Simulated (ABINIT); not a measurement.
Write the native input for ABINIT 10.8.3 (patched build) that does the following.

| Quantity | Value |
| --- | --- |
| Task | band structure |
| Functional | revPBE |
| Potentials or basis | JTH PAW PBE v2.0 |
| Cutoff | 517 eV |
| k mesh | 10 × 10 × 10 |
| Occupations | fermi-dirac, width 0.05 eV |
| Spin | spin-orbit coupling, no magnetisation |
| Fine-grid cutoff | 1034.03 eV |
| Exchange and correlation inside the PAW spheres | full angular mesh (pawxcdev 0, this build's default; the released program takes 1) |

Crystal: TaC.

```xyz
2
Lattice="0.0000 2.2230 2.2230 2.2230 0.0000 2.2230 2.2230 2.2230 0.0000" Properties=species:S:1:pos:R:3 pbc="T T T"
Ta    0.0000    0.0000    0.0000
C     2.2230    2.2230    2.2230
```

These files were run (other wordings do the same):

run.abi

```
ndtset 2

pp_dirpath "./"
pseudos "Ta.GGA_PBE-JTH.xml, C.GGA_PBE-JTH.xml"

acell 5.9409148474 5.9409148474 5.9409148474
rprim
     0.0000000000     0.7071067812     0.7071067812
     0.7071067812     0.0000000000     0.7071067812
     0.7071067812     0.7071067812     0.0000000000
ntypat 2
znucl 73 6
natom 2
typat 1 2
xred
     0.0000000000     0.0000000000     0.0000000000
     0.5000000000     0.5000000000     0.5000000000

ecut 19.0
pawecutdg 38.0

ixc 14

occopt 3
tsmear 0.05 eV

nspinor 2
nspden 1
pawspnorb 1

nstep 100

iomode 3
prtwf 0
prteig 0
prtebands 0
enunit 1
prtden1 1

kptopt1 4
ngkpt1 10 10 10
nshiftk1 1
shiftk1 0.0 0.0 0.0
nband1 26
tolvrs1 1.0e-9

iscf2 -2
getden2 1
nband2 38
nbdbuf2 8
tolwfr2 1.0e-11
kptopt2 -9
ndivsm2 8
prteig2 1
prtvol2 -3
kptbounds2
     0.0000000000     0.0000000000     0.0000000000
     0.5000000000     0.0000000000     0.5000000000
     0.5000000000     0.2500000000     0.7500000000
     0.3750000000     0.3750000000     0.7500000000
     0.0000000000     0.0000000000     0.0000000000
     0.5000000000     0.5000000000     0.5000000000
     0.6250000000     0.2500000000     0.6250000000
     0.5000000000     0.2500000000     0.7500000000
     0.5000000000     0.5000000000     0.5000000000
     0.3750000000     0.3750000000     0.7500000000
```

Potentials or basis: JTH PAW PBE v2.0.

Launch:

```console
$ abinit run.abi > log 2>&1
```

It gave:

```
Pressure                                              : 10.0 GPa
Band gap on the k mesh                                : none (metal or under the smearing width)
Valence electrons inside the program's atomic spheres : Ta 10.71; C 2.50
```

Caveat: the PAW data sets were made with another functional, which shifts forces and pressure a little.

It took 4.1 min on 1 thread of Intel(R) Xeon(R) Platinum 8259CL CPU @ 2.50GHz (Skylake/Cascade Lake), on a shared host, peak memory 0.18 GiB.
